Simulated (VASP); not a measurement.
Set up this calculation in VASP 6.6.1, as the native input.

```yaml
Task: relaxation of cell and atoms
Functional: LDA
Potentials_or_basis: VASP PAW LDA potentials, release 64 (Pt, Sn_d)
Cutoff: 600 eV
k_mesh: 6 × 6 × 6
Occupations: fermi-dirac, width 0.05 eV
Spin: no spin polarisation
Ladder: gaps
Further_INCAR_settings: ALGO = Normal; EDIFF = 1e-07; IBRION = 2; EDIFFG = -0.02; NSW = 40; ISIF = 3
```

The structure of Sn2Pt lies in POSCAR:

```
Sn2Pt
1.0
    0.0000000000      3.2125000000      3.2125000000
    3.2125000000      0.0000000000      3.2125000000
    3.2125000000      3.2125000000      0.0000000000
Pt Sn
1 2
Direct
    0.0000000000      0.0000000000      0.0000000000
    0.7500000000      0.7500000000      0.7500000000
    0.2500000000      0.2500000000      0.2500000000
```

One way to write it, as run:

INCAR

```
  PREC = Accurate
  ENCUT = 600
  EDIFF = 1E-7
  ISMEAR = -1
  SIGMA = 0.05
  LREAL = False
  LASPH = True
  NELM = 100
  ALGO = Normal
  ISIF = 3
  LWAVE = False
  LCHARG = False
  IBRION = 2
  NSW = 40
  EDIFFG = -0.02
```

KPOINTS

```
Automatic mesh
0
Gamma
  6 6 6
```

Potentials or basis: VASP PAW LDA potentials, release 64 (Pt, Sn_d).

Command:

```console
$ cat potpaw_LDA.64/Pt/POTCAR potpaw_LDA.64/Sn_d/POTCAR > POTCAR
$ mpirun -np 1 vasp_std > vasp.out
```

Results of the run:

```yaml
Relaxed_volume: 21.99 Å³/atom
Relaxed_cell: a = 4.536 Å, b = 4.536 Å, c = 4.536 Å, α = 60.00°, β = 60.00°, γ = 60.00°
Space_group_after_relaxing_to_0.05_Å: Fm-3m (No. 225)
Energy_gained_by_relaxing: 0.2 meV/atom
Ionic_steps: 3
Pressure_after_relaxing: 0.0 GPa
Band_gap_on_the_k_mesh: none (metal or under the smearing width)
```

Run time: 63 s on 1 thread of Intel(R) Xeon(R) Platinum 8488C (Sapphire Rapids), on a shared host, peak memory 0.18 GiB.
